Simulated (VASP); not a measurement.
HgS: equation of state with PBE

HgS:

```
Hg S
1.0
     0.00000    2.92585    2.92585
     2.92585    0.00000    2.92585
     2.92585    2.92585    0.00000
Hg S
1 1
Direct
  0.00000 0.00000 0.00000
  0.75000 0.75000 0.75000
```

Measurements of this composition are mostly on another form, of space group No. 152.

```yaml
Program: VASP 6.6.1
Task: equation of state
Functional: PBE
Potentials_or_basis: VASP PAW PBE potentials, release 64 (Hg, S)
Cutoff: 520 eV
k_mesh: 8 × 8 × 8
Occupations: fermi-dirac, width 0.05 eV
Spin: no spin polarisation
Further_INCAR_settings: ALGO = Normal; EDIFF = 1e-07; NBANDS = 16
```

```json
{"Equilibrium volume": "27.04 Å³/atom (rough: see the caveat)", "Bulk modulus": "50 GPa (rough)"}
```

Energy against volume, from the lowest point:
| volume (Å³/atom) | energy (meV/atom) |
| --- | --- |
| 23.544 | 91.69 |
| 24.045 | 64.16 |
| 24.546 | 42.25 |
| 25.047 | 25.37 |
| 25.548 | 13.02 |
| 26.049 | 4.71 |
| 26.550 | 0.00 |

All runs of the series together: 2.1 min on 1 thread of Intel(R) Xeon(R) Platinum 8488C (Sapphire Rapids), with other jobs on the host.

Caveat: the minimum lies near or beyond the end of the volumes run. Spin-orbit coupling is left out, which matters for the levels of Hg.
